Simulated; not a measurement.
MnAu:

```
Au Mn
1.0
     3.18872    0.00000    0.00000
     0.00000    3.18872    0.00000
     0.00000    0.00000    3.30986
Au Mn
1 1
Direct
  0.00000 0.00000 0.00000
  0.50000 0.50000 0.50000
```

The cell comes from a database or a generator and needn't be the stable form of this composition.

A run of the program on this cell left the log below. Logs are shortened: lines on timing, memory, paths and dates and some standing lists are left out, and cuts for length are marked.

```text
Warning: RAYON_NUM_THREADS=2 ignored (pool sized by the plan → 2); use --threads N
Au: projections on atomic orbitals take those of the free atom 1s2 2s2 2p6 3s2 3p6 3d10 4s2 4p6 4d10 4f14 5s2 5p6 5d10 6s1, of charge +0.00 (hamiltonian.pseudopotentials.projection_atoms)
Mn: projections on atomic orbitals take those of the free atom 1s2 2s2 2p6 3s2 3p6 3d5 4s2, of charge +0.00 (hamiltonian.pseudopotentials.projection_atoms)
LAPW: plane waves up to 8.067 Å⁻¹, error target 1.0e-3 eV per atom; small_component_spin mean_spin; Mn in spheres of 1.355 Å, 15 of its electrons in bands, Dirac shells []; Au in spheres of 1.442 Å, 43 of its electrons in bands, Dirac shells [] (how accurate: hamiltonian.pseudopotentials.lapw.basis_error, Limitations)
Engine: dft, aarch64-unknown-linux-gnu
Pseudopotentials: kind: all_electron
Pseudopotential: Au, LAPW, valence charge 43, lapw/all_electron/scalar/gaussian/Au, Koelling and Harmon's equation, gaussian nucleus
Pseudopotential: Mn, LAPW, valence charge 15, lapw/all_electron/scalar/gaussian/Mn, Koelling and Harmon's equation, gaussian nucleus
Functional definition: r2SCAN
  parameter k0 = 0.174
  parameter k1 = 0.065
  parameter a1 = 4.9479
  exchange = r2scan_x(k0 = k0, k1 = k1, a1 = a1)
  correlation = r2scan_c
Crystal: 2 atoms, lattice volume = 33.655 Å³
Basis set: ecut = 247.95868561930604 eV, 289 PW (Γ), exchange–correlation at level 3
Bands: 38, of which v1, the nominal top of the filled ones, is band 29 counted from 1 (28 counted from 0)
Symmetry: 16 space group operations
[... 54 lines left out ...]
  Σ components = -548819.335151   (vs F -548819.335151, Δ=0.00e0)
  Basis errors (estimates in eV, not in F): energy 5.6e-4 per atom: plane waves 5.0e-4 (3.5e-4 summed), levels above the bands 3.4e-118, relativity 1.1e-6, radial functions 5.8e-5, core shells 1.8e-8; eigenvalues (radial functions only) 3.4e-6; not estimated: angular momenta, meshes, grids; target (lapw.basis_error) 1.0e-3; muffin-tin radii Mn 1.355 Å, Au 1.442 Å
--- Forces (eV/Å), atoms counted from 1 ---
  atom   1  Au    -0.00000000     0.00000000     0.00000000
  atom   2  Mn     0.00000000    -0.00000000     0.00000000
  max |Σ_I F_I| component: 2.76e-30 eV/Å
--- Stress (GPa, compression-positive) ---
        3.009480       0.000000       0.000000
        0.000000       3.009480       0.000000
        0.000000       0.000000       4.943839
  P = ⅓ Tr σ = 3.6543 GPa (36.543 kbar)
--- Band table (eV; the first three rows and the last of 80) ---
  k-point 0 ↑: bands = ["-308.2426", "-308.2426", "-308.2383", "-308.2290", "-308.2281", "-88.4147", "-66.3548", "-60.1068", "-60.0993", "-60.0971", "-60.0971", "-60.0909", "-60.0899", "-60.0899", "-39.2461", "-39.2393", "-39.2393", "-33.8086", "-33.8086", "-33.8055", "9.8827", "11.9017", "11.9179", "13.7433", "13.7433", "13.9257", "15.1042", "15.2844", "16.0356", "16.1016", "16.1016", "24.9571", "26.0957", "26.0957", "30.8016", "32.6636", "32.9820", "37.0659"]
  k-point 1 ↑: bands = ["-308.2426", "-308.2426", "-308.2383", "-308.2290", "-308.2281", "-88.4147", "-66.3547", "-60.1068", "-60.0993", "-60.0970", "-60.0970", "-60.0910", "-60.0899", "-60.0899", "-39.2519", "-39.2389", "-39.2389", "-33.8099", "-33.8088", "-33.8088", "10.3378", "12.0921", "12.1419", "13.7622", "13.7622", "14.0540", "14.8992", "15.3253", "15.7458", "15.7458", "15.8859", "22.5272", "26.9990", "26.9990", "32.1372", "32.6244", "34.2854", "36.8630"]
  k-point 2 ↑: bands = ["-308.2426", "-308.2426", "-308.2383", "-308.2290", "-308.2281", "-88.4148", "-66.3545", "-60.1068", "-60.0993", "-60.0970", "-60.0970", "-60.0910", "-60.0899", "-60.0899", "-39.2632", "-39.2380", "-39.2380", "-33.8188", "-33.8093", "-33.8093", "11.4338", "12.5534", "12.7972", "13.8544", "13.8544", "14.3748", "14.4077", "15.0639", "15.0639", "15.4877", "15.4894", "19.0531", "29.2748", "29.2748", "31.9939", "32.3116", "35.4015", "35.6718"]
  k-point 39 ↓: bands = ["-308.2323", "-308.2323", "-308.2279", "-308.2207", "-308.2195", "-88.3227", "-60.1568", "-60.0889", "-60.0833", "-60.0814", "-60.0814", "-60.0766", "-60.0753", "-60.0753", "-39.1627", "-39.1627", "-39.1517", "-27.6790", "-27.6790", "-27.6703", "12.6788", "12.7702", "12.7702", "15.5187", "15.6995", "19.1115", "19.1728", "19.1728", "22.6258", "23.2560", "23.3456", "26.8131", "26.8131", "27.0536", "27.4510", "27.4510", "27.4923", "27.8695"]
Occupation matrices written to <dir>
--- Occupation matrices: 2 shells (run DFT+U table (ortho-atomic); ε = 9.65e-3) ---
  Au0 d_5D: site group D4h (4/mmm)
  Au0 d_5D up     Tr n = 4.9316  λ = 0.983 0.983 0.984 0.990 0.992  [5× z2 0.20 (T2g 0.60) Eg(0.40)]
  Au0 d_5D dn     Tr n = 4.8433  λ = 0.964 0.964 0.967 0.973 0.975  [5× z2 0.20 (T2g 0.60) Eg(0.40)]
  Mn1 d_3D: site group D4h (4/mmm)
  Mn1 d_3D up     Tr n = 4.9552  λ = 0.987 0.987 0.988 0.996 0.997  [5× z2 0.20 (T2g 0.60) Eg(0.40)]
  Mn1 d_3D dn     Tr n = 0.3927  λ = 0.045 0.046 0.097 0.102 0.102  [2× z2 0.50 (Eg 1.00) A1g(0.50) | 3× xz 0.33 (T2g 1.00) Eg(0.67)]
  Tr n, λ and their labels are of the run-group-symmetrised matrices; stabiliser: 16 of 32 elements of G0×{1,Θ} (closed), max defect 2.5e-15 at τ = 2.0e-3
```

Write the input and the command behind it.

Single point with r2SCAN+U, collinear spin, ferromagnetic start. The files as run (others can give the same):

input.yaml
```yaml
crystal:
  lattice:
    - [3.188725, 0.0, 0.0]
    - [0.0, 3.188725, 0.0]
    - [0.0, 0.0, 3.309863]
  atoms:
    - { symbol: Au, position: [0.0, 0.0, 0.0] }
    - { symbol: Mn, position: [0.5, 0.5, 0.5], spin: 4.0 }
kpoints:
  mp_grid: { grid: [6, 6, 6] }
scf:
  occupations: { method: fermi_dirac, width: 0.05 }
hamiltonian:
  xc: r2scan
  pseudopotentials: { kind: all_electron, lapw: { basis_error: 0.001 } }
  hubbard:
    sites: [{ species: Au, l: d, u_eff: 2 }, { species: Mn, l: d, u_eff: 2 }]
    double_counting: fll
    projectors: ortho-atomic
magnetization:
  spin_polarized: true
output:
  forces: true
  stress: true
  eigenvalues: true
  hubbard: {}
```

Potentials or basis: all-electron LAPW, scalar-relativistic.
Command:
```bash
$ dft run input.yaml --threads 2 --pin off --max-ram 6144MiB --backend cpu --events-out ev --progress --plain --runs-dir out
```

Caveat: the k mesh is thin for a metal, which can move the energy by tens of meV per atom; the magnetic state may not be the lowest; the U is typed as a test and isn't derived for this compound.

The r2SCAN+U single point behind this (2 atoms in its input) took 31 s on 2 threads of Arm Neoverse V2, with a peak memory of 0.68 GiB. The host was shared with other jobs. The program was a development build.
